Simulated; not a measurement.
**TlBr with fluorine replacing Br: do the settings matter for the field gradients?**

Cell: a supercell of TlBr (space group Cmcm) built from a Materials Project structure (computed, not necessarily an observed phase), with all atoms left at the host's positions.

```xyz
24
Lattice="6.6293 -6.2223 0.0000 0.0000 12.4445 0.0000 0.0000 0.0000 9.9435" Properties=species:S:1:pos:R:3 pbc="T T T"
Tl    2.2098    1.3822    3.7288
Tl    2.2098    1.3822    8.7006
Tl    4.4195    7.6044    3.7288
Tl    4.4195    7.6044    8.7006
Tl    0.0000    7.6044    3.7288
Tl    0.0000    7.6044    8.7006
Tl    2.2098   -1.3822    1.2429
Tl    2.2098   -1.3822    6.2147
Tl    4.4195    4.8401    1.2429
Tl    4.4195    4.8401    6.2147
Tl    0.0000    4.8401    1.2429
Tl    0.0000    4.8401    6.2147
F     2.2098    7.9240    1.2429
Br    2.2098    7.9240    6.2147
Br    4.4195    1.7017    1.2429
Br    4.4195    1.7017    6.2147
Br    0.0000    1.7017    1.2429
Br    0.0000    1.7017    6.2147
Br    2.2098    4.5206    3.7288
Br    2.2098    4.5206    8.7006
Br    4.4195   -1.7017    3.7288
Br    4.4195   -1.7017    8.7006
Br    0.0000   10.7428    3.7288
Br    0.0000   10.7428    8.7006
```

Atoms are numbered from 1 in the order listed; like atoms form one site, named after its first atom.

Reference run. Computed with an electronic-structure code: DFT, PBE, plane waves and PAW, scalar-relativistic, 420 eV cutoff, Γ-centred 3×3×2 k-points, Fermi–Dirac smearing 0.01 eV.

Question: The input is changed as follows: `kpoints.mp_grid.shift`: not typed → [0.5, 0.5, 0.5]. What happens to V_zz (10²¹ V/m²) and η?

Answer: 

```
site  atom  V_zz reference  η reference  V_zz changed  η changed
 Tl1     1            3.40         0.69          3.42       0.68
 Tl3     3            6.19         0.53          6.20       0.53
 Tl7     7            6.78         0.59          6.81       0.60
 Tl8     8            3.29         0.56          3.34       0.54
 Tl9     9            3.33         0.35          3.36       0.33
Tl10    10            3.10         0.46          3.14       0.44
   F    13           -0.35         0.70         -0.33       0.63
Br14    14           -0.64         0.59         -0.58       0.43
Br15    15            1.42         0.90          1.33       0.94
Br16    16            1.41         0.46          1.32       0.48
Br19    19            1.11         0.70          1.02       0.74
Br21    21            1.18         0.80          1.09       0.83
```

The largest change of V_zz is on Br16, from 1.41 to 1.32. In per cent, |V_zz| changes by 0 to +1 on Tl, -9 to -6 on Br (all sites that start above 0.5). Where |V_zz| stays above 0.1, η moves most on Br14, from 0.59 to 0.43. That the mesh alone moves the values this far shows that they aren't yet converged in k-points. SCF iterations: 7 and 7. New warnings: symmetry narrowed by mesh.

On the reference run: The defect repeats with the cell of 24 atoms, so it feels its images: sites between two images don't show the values beside a lone defect, and zeros or small values of η there can come from the images' arrangement. Br and Tl carry a gradient in the pure host already, so the values there aren't the defect's effect alone. Spin–orbit coupling is left out, which by the program's warning shifts gradients at and beside heavy atoms such as Tl by some per cent, and by up to a factor of two. The neighbours have not yet relaxed around the defect (largest force 0.56 eV/Å), so a real crystal will differ.

Of two timed runs behind this (inputs of 24 atoms), the shorter took 1.8 min of wall time and the longer 2.7 min, on one thread of Arm Neoverse V1. Launch command: `dft run input.yaml --threads 1 --pin off --max-ram 3072MiB --backend cpu --events-out ev --progress --plain --runs-dir out`. The machines were shared with other jobs. The program was a development build.
